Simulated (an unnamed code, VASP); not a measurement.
**AlP in VASP and in the unnamed code**

```
CELL_PARAMETERS angstrom
3.86348 0.00000 0.00000
-1.93174 3.34587 0.00000
0.00000 0.00000 6.34144
ATOMIC_POSITIONS crystal
Al 0.33333 0.66667 0.97642
Al 0.66667 0.33333 0.47642
P 0.33333 0.66667 0.37493
P 0.66667 0.33333 0.87493
```

Change from the starting cell: all Al atoms moved -0.150 Å, as atom 1 along Cartesian [0 0 1].

Alike in both runs: task single point; functional LDA; k mesh 9 × 9 × 4; occupations gaussian, width 0.05 eV; no spin polarisation.

|  | VASP | unnamed code |
| --- | --- | --- |
| version | VASP 6.6.1 | unnamed code |
| potentials or method | VASP PAW LDA potentials, release 64 (Al, P) | scalar-relativistic, plane waves, PAW |
| plane-wave cutoff (eV) | 520 | 420 |
| valence electrons in the cell | 16 | 16 |

The unnamed code gave:

| Item | Value |
| --- | --- |
| gap on the k mesh at the Fermi level (eV) | 1.36 |
| least direct gap on the mesh (eV) | 1.77 |
| pressure (GPa) | -1.2 |
| largest component of the traceless stress (GPa) | 4.17 |
| rms of the force components (eV/Å) | 0.609 |

Which values does VASP return?

gap on the k mesh at the Fermi level (eV): 1.36; least direct gap on the mesh (eV): 1.78; pressure (GPa): -1.1; largest component of the traceless stress (GPa): 4.21; rms of the force components (eV/Å): 0.610.

Atom by atom the forces differ by 0.001 eV/Å (rms over components).

Caveats: an odd mesh through Γ misses points on the zone boundary, where band edges often lie; forces of over 1 eV/Å show positions far from the minimum, so gaps and moduli don't describe the material at rest.
